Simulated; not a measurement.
Method: DFT PBE, scalar-relativistic, plane waves, PAW. All cells share a 420 eV cutoff and Γ-centred k meshes spaced about 0.3 Å⁻¹ or finer (0.25 for metals, 2π included). No spin polarisation.

These are static total energies at zero pressure.

Two forms of Ba2Bi3 were relaxed alike.

A.

```
Ba Bi
1.0
     4.77440    0.00000    0.00000
     0.00000    5.23793    0.00000
     0.00000    0.00000    8.17639
Ba Bi
2 3
Cartesian
  0.0000 2.6190 4.0882
  2.3872 2.6190 0.0000
  2.3872 0.0000 2.4951
  2.3872 0.0000 5.6813
  0.0000 0.0000 0.0000
```

B.

```
Ba Bi
1.0
    -2.44433    3.96082    5.13260
     2.44433   -3.96082    5.13260
     2.44433    3.96082   -5.13260
Ba Bi
2 3
Direct
  0.77799 0.77799 0.00000
  0.22201 0.22201 0.00000
  0.79438 0.50000 0.29438
  0.20562 0.50000 0.70562
  0.50000 0.00000 0.50000
```

Question: Which is lower in energy, and by how much?

Answer: B is lower, by 61 meV/atom. A has space group Pmmm (No. 47), 40.9 Å³/atom and no gap on its mesh; B has space group Immm (No. 71), 39.8 Å³/atom and no gap. Counting all near atoms (those within 1.25 times the shortest distance at each site; a plus sign parts nearer from farther groups; a slash parts the counts of unlike sites), A has Ba 8/8+10, Bi 8/9 and B has Ba 8+3, Bi 4+4/9. Both come from trial cells of a structure search. B has the structure into which a measured cell (COD) relaxes.

Spin–orbit coupling, which can matter for Bi, is left out. With atoms moved at random, B came back. A had no clear such test and can be a saddle point.

Wall times, where recorded: PBE cell relaxation (4 runs, 5 atoms), 2.8 to 5.5 min each on one thread; PBE phonon run, 34 min on 3 threads. They ran on Intel Xeon at 2.7 GHz. Launch command of the longest: `dft run input.yaml --threads 3 --pin off --max-ram 7680MiB --backend cpu --events-out ev --progress --plain --runs-dir out`. This isn't a like-for-like benchmark. The hosts were shared, and the program was a development build.
